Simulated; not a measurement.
## Structure optimisation: tin, beta-Sn (white tin)

Computed with an electronic-structure code, DFT, LDA (PW92), plane waves (420 eV) with PAW, scalar-relativistic. The PAW files were generated under PBE, with cores re-solved for the functional.

k-point mesh 11×11×8, Fermi-Dirac smearing 0.1 eV, no spin polarisation. Cell and atoms relax.

Starting structure:

```cif
data_structure
_symmetry_space_group_name_H-M 'P 1'
_symmetry_Int_Tables_number 1
_cell_length_a 4.4196
_cell_length_b 4.4196
_cell_length_c 4.4196
_cell_angle_alpha 97.442
_cell_angle_beta 97.442
_cell_angle_gamma 137.811
_cell_volume 54.09
loop_
_atom_site_label
_atom_site_type_symbol
_atom_site_fract_x
_atom_site_fract_y
_atom_site_fract_z
_atom_site_occupancy
Sn1 Sn 0.00000 0.00000 0.00000 1
Sn2 Sn 0.75000 0.25000 0.50000 1
```

What cell does the relaxation end in?

I4_1/amd with a = 5.799 Å, c = 3.116 Å (c/a = 0.537); 26.20 Å³ per atom against 27.05 at the start (-3.1 %).

How much energy does the relaxation gain?

5.9 meV per atom.

The k-point mesh keeps fewer symmetry operations than the starting structure has, so the cell can leave it.

Run time: the run behind this (2 atoms in its input) needed 69 s (wall time) on one thread (processor not recorded). The program was a development build.
